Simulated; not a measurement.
CsBr: the effect of functional

CsBr:

```
Cs Br
1.0
     4.41046    0.00000    0.00000
     0.00000    4.41046    0.00000
     0.00000    0.00000    4.41046
Cs Br
1 1
Direct
  0.00000 0.00000 0.00000
  0.50000 0.50000 0.50000
```

The cell comes from a database or a generator and needn't be the stable form of this composition.

The cell isn't the ideal one: volume scaled by 1.06.

Alike in all runs:

```yaml
Program: an electronic-structure code
Task: single point
Potentials_or_basis: all-electron LAPW, scalar-relativistic
Cutoff: 96 eV (chosen from the basis error)
Basis_error_allowed: 0.001 eV/atom
k_mesh: 6 × 6 × 6
Occupations: fermi-dirac, width 0.05 eV
Spin: no spin polarisation
```

Question: One run gave: gap on the mesh 4.03 eV; pressure -1.4 GPa. Which functional did it use?
A. LDA
B. PBEsol
C. r2SCAN

Answer: B.

```csv
functional,gap on the mesh (eV),pressure (GPa)
LDA,3.81,-2.4
PBEsol,4.03,-1.4
r2SCAN,4.94,-0.8
```

Caveats: spin-orbit coupling is left out, which moves the levels of the heavy elements.

A k mesh can miss the band edges.

Runs at the PBE level aren't shown here.

Wall-clock times with 2 atoms in the input: LDA single point, 5.2 s; PBEsol single point, 6.2 s; r2SCAN single point, 9.4 s. They ran on one thread of Intel Xeon at 2.7 GHz. The times give a sense of scale, and aren't a controlled comparison. The hosts were shared, and the program was a development build.
